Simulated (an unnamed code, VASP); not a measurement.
## One calculation of CuO, two programs

```
Cu O
1.0
     2.82072    0.00000    0.00000
     0.03828    2.82050    0.00000
     0.01714    0.01689    5.07067
Cu O
2 2
Cartesian
  0.0191 1.4103 0.0000
  1.4189 0.0084 2.5353
  2.8292 0.0174 3.8024
  0.0469 2.8200 1.2682
```

The cell comes from a database or a generator and needn't be the stable form of this composition.

Alike in both runs: task single point; functional PBEsol; k mesh 9 × 9 × 5; occupations fermi-dirac, width 0.05 eV; no spin polarisation.

```csv
,VASP,unnamed code
version,VASP 6.6.1,unnamed code
potentials or method,"VASP PAW PBE potentials, release 64 (Cu, O)",unnamed-code PAW
plane-wave cutoff (eV),520,420
valence electrons in the cell,34,50
```

The unnamed code gave:

```
gap on the k mesh at the Fermi level (eV)       : none
pressure (GPa)                                  : 9.8
largest component of the traceless stress (GPa) : 0.45
rms of the force components (eV/Å)              : 0.005
```

Question: What did VASP give for the same quantities?

Answer: gap on the k mesh at the Fermi level (eV): none; pressure (GPa): 10.7; largest component of the traceless stress (GPa): 0.85; rms of the force components (eV/Å): 0.005.

Atom by atom the forces differ by 0.001 eV/Å (rms over components). A gap of «none» marks a metal or a gap that the smearing closes. The two sets of potentials don't hold the same shells in valence.

Caveats: the run has no spin polarisation; semilocal functionals often make such compounds metallic where correlation or magnetic order opens a gap, which also shifts bond lengths; the PAW data sets were made with another functional, which shifts forces and pressure a little (VASP); the pressure holds a Pulay correction of +0.7 GPa for the finite cutoff (unnamed code); the PAW data sets come from PBE, with cores solved anew for the run's functional, which leaves a small shift of forces and pressure (unnamed code).

Run times:

|  | VASP | unnamed code |
| --- | --- | --- |
| wall time | not given | 7.9 s |
| run on | 1 core | 1 thread |
| processor | Intel Xeon 6975P-C (Granite Rapids) | Intel Xeon at 2.3 GHz |
| launch command | `mpirun -np 1 vasp_std > vasp.out` | `dft run input.yaml --threads 1 --pin off --max-ram 3584MiB --backend cpu --events-out ev --progress --plain --runs-dir out` |

Each run was timed once on a host shared with other jobs, which can slow it. A time includes anything else that the run computed. The unnamed code was a development build.
